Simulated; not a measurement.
Gradients around a point defect in YF3 with indium replacing Y

Defect: indium replacing Y, neutral cell, 48 atoms; a supercell of YF3 (space group P-3c1) built from a computed structure from the Materials Project (it need not be an observed phase), with all atoms left at the host's positions.

Space group P2 (No. 3); a = 6.9443, b = 6.7593, c = 11.7075 Å.

| site | Wyckoff | site symmetry | x | y | z |
| --- | --- | --- | --- | --- | --- |
| In | 1a | 2 | 0.0000 | 0.6545 | 0.0000 |
| Y2 | 1b | 2 | 0.0000 | 0.1545 | 0.5000 |
| Y3 | 2e | 1 | 0.0000 | 0.1727 | 0.8273 |
| Y4 | 2e | 1 | 0.0000 | 0.6727 | 0.3273 |
| Y7 | 2e | 1 | 0.5000 | 0.3273 | 0.6727 |
| Y8 | 2e | 1 | 0.5000 | 0.8273 | 0.1727 |
| Y11 | 1c | 2 | 0.5000 | 0.3455 | 0.0000 |
| Y12 | 1d | 2 | 0.5000 | 0.8455 | 0.5000 |
| F13 | 2e | 1 | 0.8289 | 0.8403 | 0.5334 |
| F14 | 2e | 1 | 0.8289 | 0.3403 | 0.0334 |
| F15 | 2e | 1 | 0.8289 | 0.2797 | 0.6534 |
| F16 | 2e | 1 | 0.8289 | 0.7797 | 0.1534 |
| F17 | 2e | 1 | 0.8289 | 0.8800 | 0.8131 |
| F18 | 2e | 1 | 0.8289 | 0.3800 | 0.3131 |
| F19 | 2e | 1 | 0.3289 | 0.1200 | 0.8131 |
| F20 | 2e | 1 | 0.3289 | 0.6200 | 0.3131 |
| F21 | 2e | 1 | 0.3289 | 0.7203 | 0.6534 |
| F22 | 2e | 1 | 0.3289 | 0.2203 | 0.1534 |
| F23 | 2e | 1 | 0.3289 | 0.1597 | 0.5334 |
| F24 | 2e | 1 | 0.3289 | 0.6597 | 0.0334 |
| F37 | 2e | 1 | 0.9320 | 0.5000 | 0.8333 |
| F38 | 2e | 1 | 0.9320 | 0.0000 | 0.3333 |
| F39 | 2e | 1 | 0.4320 | 0.5000 | 0.8333 |
| F40 | 2e | 1 | 0.4320 | 0.0000 | 0.3333 |
| F45 | 1a | 2 | 0.0000 | 0.0000 | 0.0000 |
| F46 | 1b | 2 | 0.0000 | 0.5000 | 0.5000 |
| F47 | 1c | 2 | 0.5000 | 0.0000 | 0.0000 |
| F48 | 1d | 2 | 0.5000 | 0.5000 | 0.5000 |

One atom of each set is listed; the run and its k-mesh use a cell of 48 atoms with edges of 6.76, 13.52, 6.94 Å.

All values are calculated (DFT, PBE, plane waves and PAW, scalar-relativistic, 420 eV cutoff, Γ-centred 3×3×3 k-points, Fermi–Dirac smearing 0.01 eV), not measured.

V_zz is the principal component of the electric field gradient with the largest magnitude, η = (V_xx − V_yy)/V_zz and C_Q = eQV_zz/h.

Moments used: Q(115In) = 772.0 mb. A dash for C_Q marks nuclei without such a moment.

The last gradient column comes from a run on the pure host: its own cell of 24 atoms at the same lattice, PBE, 4×4×4 k-points, atoms as given. Small differences can come from the two k-meshes. Its pressure is 5 GPa.

(1) What gradients do the nuclei at and around the defect feel?

## Answers

(1) The run is not spin-polarised.

```
site  atoms alike  distance (Å)  V_zz (10²¹ V/m²)     η  C_Q (MHz)  V_zz (η) in the pure host
  In            1          0.00             -2.70  0.99      -50.5             Y -3.23 (0.91)
 F37            2          2.26             -7.15  0.72          –               -5.46 (0.00)
 F16            2          2.31              5.76  0.92          –               -3.66 (0.43)
 F24            2          2.32              6.21  0.74          –               -3.66 (0.43)
 F45            1          2.34             -6.22  0.87          –               -4.11 (0.00)
 F14            2          2.46             -4.43  0.19          –               -3.66 (0.43)
  Y4            2          3.83             -3.21  0.87          –               -3.23 (0.91)
 F48            1          6.89             -4.11  0.00          –               -4.11 (0.00)
 Y12            1          6.93             -3.21  0.92          –               -3.23 (0.91)
```

The nearest sites are listed, then the nearest (where missing) and the farthest of each element: 9 of 28 sites, with |V_zz| up to 5.51 on the others.

Against the pure host, among the host's own atoms, the gradient tensor moves most on F24 at 2.32 Å, by 3.86 along its most changed direction (V_zz from -3.66 to 6.21, now along another axis); on Y12, the farthest listed (6.93 Å), it moves by 0.02. On F16 and F24 the largest value lies along another axis than in the host, so the two V_zz can't be compared directly.

The impurity has 9 F at 2.26–2.46 Å.

The defect repeats with the cell of 48 atoms, so it feels its images. F48 and Y12 lie about as near to a second image as to the first, so V_zz and η there (zeros too) aren't those beside a lone defect. Without spin–orbit coupling (the program notes it for In and Y) the gradients can shift by some per cent, and by up to a factor of two, as the program warns. The neighbours have not yet relaxed around the defect (largest force 0.49 eV/Å), and relaxing can change the values around it severalfold. Where η is near 1 the sign of V_zz means little.

Of two timed runs behind this (inputs of 24 to 48 atoms), the shorter took 10 s of wall time and the longer 40 s, on 4 threads of Arm Neoverse V2 or Intel Xeon 6975P-C (Granite Rapids). Launch command: `dft run input.yaml --threads 4 --pin off --max-ram 8192MiB --backend cpu --events-out ev --progress --plain --runs-dir out`. The machines were shared with other jobs. The program was a development build.
